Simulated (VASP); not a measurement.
A run of VASP 6.6.1:

The input INCAR:

```
SYSTEM = AlAs
ALGO = Normal
EDIFF = 1E-6
ENCUT = 500
GGA = PE
ISIF = 2
ISMEAR = 0
LASPH = .TRUE.
LCHARG = .TRUE.
LELF = .TRUE.
LREAL = .FALSE.
LVHAR = .TRUE.
LWAVE = .FALSE.
NELM = 80
PREC = Accurate
SIGMA = 0.02
```

KPOINTS

```
k-points
0
G
  4 4 4
  0 0 0
```

The input POSCAR:

```
AlAs
1.0
    0.0000000000      2.6484560000      2.6484560000
    2.6484560000      0.0000000000      2.6484560000
    2.6484560000      2.6484560000      0.0000000000
As Al
1 1
Direct
    0.0000000000      0.0000000000      0.0000000000
    0.5000000000      0.5000000000      0.5000000000
```

Potentials or basis: VASP PAW PBE potentials, release 64 (As_GW, Al_GW).

The run is started by

```bash
$ cat potpaw_PBE.64/As_GW/POTCAR potpaw_PBE.64/Al_GW/POTCAR > POTCAR
$ mpirun -np 1 vasp_std > vasp.out
```

Hardware: 1 thread of AMD EPYC 7R13 Processor (Zen 3), with other jobs on the host.

Task: How long does it take, and how much memory?

Result: Run time: 5.4 s on 1 thread of AMD EPYC 7R13 Processor (Zen 3) (shared host), peak memory 0.12 GiB. Counts: scf iterations 11, k points 8.
